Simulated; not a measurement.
A plane-wave DFT run (scalar-relativistic PAW potentials unless the input names others): input and command.

```yaml
crystal:
  lattice:
    - [3.2802459426, 0.0, 0.0]
    - [0.0, 3.2802459426, 0.0]
    - [0.0, 0.0, 5.4504694]
  atoms:
    - { symbol: Zr, position: [0.0, 0.5, 0.0] }
    - { symbol: Zr, position: [0.5, 0.0, 0.5] }
    - { symbol: H, position: [0.0, 0.0, 0.75] }
    - { symbol: H, position: [0.0, 0.0, 0.25] }
basis:
  ecutwfc: "120 eV"
kpoints:
  mp_grid: { grid: [14, 14, 8] }
hamiltonian:
  xc: pbesol
scf:
  occupations: { method: gaussian, width: 0.1 }
  max_iter: 80
output:
  forces: true
  eigenvalues: true
  stress: true
```

```bash
dft run input.yaml --threads 1 --pin off --max-ram 1331MiB --backend cpu --events-out ev --progress --plain --runs-dir out
```

Abridged log:
```
Pseudopotentials: kind: paw
Pseudopotential: Zr, paw, valence charge 12, recommended cutoff 420 eV (normal)
Pseudopotential: H, paw, valence charge 1, recommended cutoff 420 eV (normal)
Functional definition: PBEsol
Crystal: 4 atoms, lattice volume = 58.647 Å³
Basis set: ecut = 120 eV, 177 PW (Γ), exchange–correlation on 24×24×40 points (8 copies of the dense FFT grid, shifted against one another)
Bands: 17, of which v1, the nominal top of the filled ones, is band 13 counted from 1 (12 counted from 0)
Symmetry: 16 space group operations
Space group: P42/mmc (ITA 131), of the structure as read, at distance tolerance 3.9e-5 Å
k-points: 180 of 1568
Initial density: superposition of atomic densities (neutral atoms: chi_scale 0, normalization atom), corrected by the library's trained network
Initial wavefunctions: pseudopotential atomic-orbital guess
Functional: x = pbesol(κ = 0.804, μ = 0.12345679), c = pbesol(β = 0.046)
SCF iter   1: F=—  HF=-8256.525323 eV  |F-HF|=—  |Δ(HF+E_count)|=         —  Δρ=1.54e-1  dr2=9.83e0  ethr=1.77e-3  ⟨swp⟩=4.0  Hψ=13276  notcnv=0
SCF iter   2: F=—  HF=-8253.087640 eV  |F-HF|=—  |Δ(HF+E_count)|=    3.44e0  Δρ=8.77e-2  dr2=3.37e0  ethr=1.77e-3  ⟨swp⟩=2.0  Hψ=7557  notcnv=0  defer=3
SCF iter   3: F=—  HF=-8251.224604 eV  |F-HF|=—  |Δ(HF+E_count)|=    1.86e0  Δρ=3.71e-3  dr2=6.57e-3  ethr=1.77e-3  ⟨swp⟩=2.6  Hψ=6307  notcnv=0  defer=3
SCF iter   4: F=—  HF=-8251.226612 eV  |F-HF|=—  |Δ(HF+E_count)|=   2.01e-3  Δρ=4.74e-4  dr2=1.42e-4  ethr=2.53e-5  ⟨swp⟩=2.0  Hψ=5814  notcnv=0  defer=3
SCF iter   5: F=—  HF=-8251.226586 eV  |F-HF|=—  |Δ(HF+E_count)|=   2.53e-5  Δρ=1.43e-4  dr2=1.58e-5  ethr=5.45e-7  ⟨swp⟩=1.9  Hψ=3404  notcnv=0  defer=3
SCF iter   6: F=—  HF=-8251.228026 eV  |F-HF|=—  |Δ(HF+E_count)|=   1.44e-3  Δρ=4.62e-5  dr2=8.23e-7  ethr=6.07e-8  ⟨swp⟩=2.2  Hψ=4640  notcnv=0  defer=3
SCF iter   7: F=-8251.228026 eV  HF=-8251.228026 eV  |F-HF|=1.11e-8  |Δ(HF+E_count)|=   6.77e-8  Δρ=9.85e-6  dr2=3.65e-8  ethr=3.85e-10  ⟨swp⟩=5.5  Hψ=13097  notcnv=0
SCF 1 converged in 7 iterations: F = -8251.228026 eV  dr2 = 3.65e-8
SCF converged after 7 iterations
Free energy (F): -8251.228026 eV
Harris-Foulkes:  -8251.228026 eV  (|F-HF|=1.11e-8)
Internal energy: -8251.216873 eV  (E = F + TS)
E sigma→0 (E₀):  -8251.222449 eV
Entropy (-TS):   -0.011152 eV (-2.788 meV/atom)
Fermi energy:    11.880687 eV
--- Forces (eV/Å), atoms counted from 1 ---
  atom   1  Zr     0.00000000     0.00000000     0.00000000
  atom   2  Zr     0.00000000     0.00000000     0.00000000
  atom   3  H      0.00000000     0.00000000     0.00000000
  atom   4  H      0.00000000     0.00000000     0.00000000
--- Stress (GPa, compression-positive) ---
      -10.653463       0.000000       0.000000
        0.000000     -10.653463       0.000000
        0.000000       0.000000      -5.375907
  P = ⅓ Tr σ = -8.8943 GPa (-88.943 kbar)
```

What should be changed?

The fault is a cutoff far too low (basis.ecutwfc: 420 → "120 eV", the first being the value of the sound run). Setting it back cures it. The log, from which this was withheld above, says: «Warning: basis.ecutwfc = 120 eV is below the records' recommended 420 eV, and the density's cutoff is lower with it unless basis.ecutrho_ratio is high enough to keep the records' density cutoff: compare with a run at a higher cutoff» The run converged all the same, with an energy at zero smearing 9.7 eV/atom above the reference's, pressure -8.89 GPa, largest force 0.000 eV/Å, no gap on the mesh, so convergence alone doesn't show that an input is right. A reference run from the same start on usual settings converged with pressure -13.74 GPa, largest force 0.000 eV/Å, no gap on the mesh.

Of two timed runs behind this (inputs of 4 atoms), the shorter took 2.6 s of wall time and the longer 11 s, on one thread (processor not recorded). Among them: PBEsol single point, 11 s. The program was a development build.
